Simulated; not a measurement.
Clean, relaxed (111) surface of ZrS, space group Fm-3m (No. 225) (top face towards +c; atoms held fixed, by place in the list: 1, 2, 3):

```xyz
6
Lattice="3.6971 0.0000 0.0000 -1.8486 3.2018 0.0000 0.0000 0.0000 24.5467" Properties=species:S:1:pos:R:3 pbc="T T T"
S     0.0000    2.1345    8.5000
Zr    1.8486    1.0673   10.0093
S     0.0000    0.0000   11.5187
Zr    0.0000    2.1345   13.0962
S     1.8486    1.0673   14.5677
Zr    0.0000    0.0000   15.7949
```

Theory: DFT PBE, scalar-relativistic, plane waves, PAW. Cutoff 420 eV; k points 9×9×1 on the computed 6-atom cell (Γ-centred); Gaussian smearing, width 0.10 eV; no spin polarisation. The cell repeats along c with a dipole correction in the vacuum.

The adsorption energy is E(slab + adsorbate) − E(slab) − E(free adsorbate, spin-polarised where open-shell). With the adsorbate the cell is lengthened along c to keep the vacuum.

Task: CO is put at the bridge (Zr-Zr) at (0.50, 0.00) site, one adsorbate per 11.8 Å². What structure does it relax to?

Result: E_ads = -1.92 eV. Contacts: O–Zr 2.06 Å, C–Zr 2.22 Å. Bonds within the adsorbate: C–O 1.34 Å.

```yaml
crystal:
  lattice:
    - [3.69712, 0.00000, 0.00000]
    - [-1.84856, 3.20180, 0.00000]
    - [0.00000, 0.00000, 27.69672]
  atoms:
    - { symbol: S, position: [0.33333, 0.66667, 0.30690] }
    - { symbol: Zr, position: [0.66667, 0.33333, 0.36139] }
    - { symbol: S, position: [0.00000, 0.00000, 0.41589] }
    - { symbol: Zr, position: [0.33391, 0.66782, 0.46603] }
    - { symbol: S, position: [0.66626, 0.33251, 0.52469] }
    - { symbol: Zr, position: [0.05764, 0.11528, 0.60072] }
    - { symbol: C, position: [0.39194, 0.78388, 0.62274] }
    - { symbol: O, position: [0.25535, 0.51069, 0.65930] }
```

Each end is the local minimum or symmetric point that its start leads to. The slab is only 7.5 Å thick, so the energies aren't converged with thickness.

For at least one of the starts the bottom face's work function also shifts by over 0.1 eV: the slab is too thin to screen the adsorbate, so the work functions aren't converged with thickness.

Wall time of the runs, where recorded: PBE cell relaxation (2 atoms), 16 s on one thread; PBE relaxation (5 runs, 2 to 8 atoms), 19 s to 8 min each on 1 to 2 threads. They ran on various Arm Neoverse and Intel Xeon processors (where recorded). Launch command of the longest: `dft run input.yaml --threads 2 --pin off --max-ram 5120MiB --backend cpu --events-out ev --progress --plain --runs-dir out`. Each time covers all that its run computed. Some hosts were shared with other jobs. The program was a development build.
